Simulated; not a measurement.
## BaAs2Ru2: relaxation of cell and atoms with PBEsol

The system is BaAs2Ru2.

```xyz
5
Lattice="-2.0856 2.0856 6.2125 2.0856 -2.0856 6.2125 2.0856 2.0856 -6.2125" Properties=species:S:1:pos:R:3 pbc="T T T"
Ba    0.0000    0.0000    0.0000
Ru    2.0856    0.0000    3.1062
Ru    0.0000    2.0856    3.1062
As    0.0000    0.0000    4.3317
As    0.0000    0.0000    8.0932
```

The cell is a database's computed one.

| Quantity | Value |
| --- | --- |
| Program | unnamed code |
| Task | relaxation of cell and atoms |
| Functional | PBEsol |
| Potentials or basis | built-in PAW |
| Cutoff | 420 eV (not typed: the program's choice for these potentials) |
| k mesh | 9 × 9 × 9 |
| Occupations | fermi-dirac, width 0.05 eV |
| Spin | no spin polarisation |
| Target pressure | 30 GPa |
| Target pressure (GPa) | 30 |

- Relaxed volume: 16.37 Å³/atom
- Relaxed cell: a = 5.782 Å, b = 5.782 Å, c = 5.782 Å, α = 139.16°, β = 139.16°, γ = 59.13°
- Space group after relaxing (to 0.05 Å): I4/mmm (No. 139)
- Energy change on relaxing (the enthalpy is what falls): +317.5 meV/atom
- Ionic steps: 9
- Pressure after relaxing: 30.0 GPa
- Band gap on the k mesh: none (metal or under the smearing width)

The path:
| step | energy change (eV) | largest force (eV/Å) | volume (Å³) |
| --- | --- | --- | --- |
| 1 | 0.0000 | 0.0600 | 108.09 |
| 2 | 0.3462 | 1.0417 | 93.87 |
| 3 | 1.1915 | 0.7556 | 85.57 |
| 4 | 1.5717 | 0.0613 | 82.46 |
| 5 | 1.7624 | 0.1078 | 80.96 |
| 6 | 1.5669 | 0.0482 | 81.96 |
| 7 | 1.5849 | 0.0128 | 81.87 |
| 8 | 1.5835 | 0.0002 | 81.87 |
| 9 | 1.5876 | 0.0002 | 81.87 |

Final structure:
```cif
data_structure
_symmetry_space_group_name_H-M 'P 1'
_symmetry_Int_Tables_number 1
_cell_length_a 5.7824
_cell_length_b 5.7824
_cell_length_c 5.7824
_cell_angle_alpha 139.163
_cell_angle_beta 139.163
_cell_angle_gamma 59.126
_cell_volume 81.87
loop_
_atom_site_label
_atom_site_type_symbol
_atom_site_fract_x
_atom_site_fract_y
_atom_site_fract_z
_atom_site_occupancy
Ba1 Ba 0.00000 0.00000 0.00000 1
Ru1 Ru 0.25000 0.75000 0.50000 1
Ru2 Ru 0.75000 0.25000 0.50000 1
As1 As 0.36896 0.36896 0.00000 1
As2 As 0.63104 0.63104 0.00000 1
```

Levels at points of the mesh, in eV from the Fermi level:
| k point | band 32 | band 33 | band 34 | band 35 | band 36 | band 37 | band 38 | band 39 | band 40 | band 41 |
| --- | --- | --- | --- | --- | --- | --- | --- | --- | --- | --- |
| (0.00, 0.00, 0.00) | -1.77 | -1.53 | -0.87 | -0.87 | -0.59 | -0.35 | 1.08 | 1.98 | 1.98 | 4.11 |

It took 110 s on 2 threads of Arm Neoverse V2, on a shared host, peak memory 0.6 GiB.

Caveat: the volume moved by over 15 %; the plane-wave basis is chosen anew once the cell has moved, so the energies of steps on either side of that aren't comparable; the PAW data sets come from PBE, with cores solved anew for the run's functional, which leaves a small shift of forces and pressure. Spin-orbit coupling is left out, which matters for the levels of Ba.
